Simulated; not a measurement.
A relaxation computed with an electronic-structure code, from input to last step.

```yaml
crystal:
  lattice:
    - [1.9876862757, 1.1475912063, 5.24761059]
    - [-1.9876862757, 1.1475912063, 5.24761059]
    - [0.0, -2.2951824126, 5.24761059]
  atoms:
    - { symbol: Ca, position: [0.0, 0.0, 0.0] }
    - { symbol: Ge, position: [0.798524, 0.798524, 0.798524] }
    - { symbol: Ge, position: [0.201476, 0.201476, 0.201476] }
basis:
  ecutwfc: 420
kpoints:
  mp_grid: { grid: [12, 12, 12] }
hamiltonian:
  xc: pbe
scf:
  occupations: { method: gaussian, width: 0.1 }
output:
  forces: true
  stress: true
  eigenvalues: true
relax:
  adjacent_minimum: "off"
  f_tol: 0.01
  max_steps: 40
```

```bash
dft run input.yaml --threads 1 --pin off --max-ram 2560MiB --backend cpu --events-out ev --progress --plain --runs-dir out
```

All numbers below come from an electronic-structure code, DFT PBE, scalar-relativistic, plane waves, PAW.

Of 4 frames 3 are shown, positions in Å and forces in eV/Å; the SCF threshold varies from step to step.

```xyz
3
Lattice="1.9877 1.1476 5.2476 -1.9877 1.1476 5.2476 0.0000 -2.2952 5.2476" Properties=species:S:1:pos:R:3:forces:R:3 pbc="T T T" step=1 free_energy_over_end_meV_per_atom=0.81
Ca    0.0000    0.0000    0.0000    0.0000    0.0000    0.0000
Ge    0.0000    0.0000   12.5710    0.0000    0.0000   -0.1858
Ge    0.0000    0.0000    3.1718    0.0000    0.0000    0.1858
3
Lattice="1.9877 1.1476 5.2476 -1.9877 1.1476 5.2476 0.0000 -2.2952 5.2476" Properties=species:S:1:pos:R:3:forces:R:3 pbc="T T T" step=2 free_energy_over_end_meV_per_atom=0.15
Ca    0.0000    0.0000    0.0000    0.0000    0.0000    0.0000
Ge    0.0000    0.0000   12.5523    0.0000    0.0000    0.0796
Ge    0.0000    0.0000    3.1905    0.0000    0.0000   -0.0796
3
Lattice="1.9877 1.1476 5.2476 -1.9877 1.1476 5.2476 0.0000 -2.2952 5.2476" Properties=species:S:1:pos:R:3:forces:R:3 pbc="T T T" step=4 free_energy_over_end_meV_per_atom=0.00
Ca    0.0000    0.0000    0.0000    0.0000    0.0000    0.0000
Ge    0.0000    0.0000   12.5580    0.0000    0.0000   -0.0013
Ge    0.0000    0.0000    3.1848    0.0000    0.0000    0.0013
```

The run took 51 s on 1 thread of Arm Neoverse V1 (shared host), peak memory 0.51 GiB.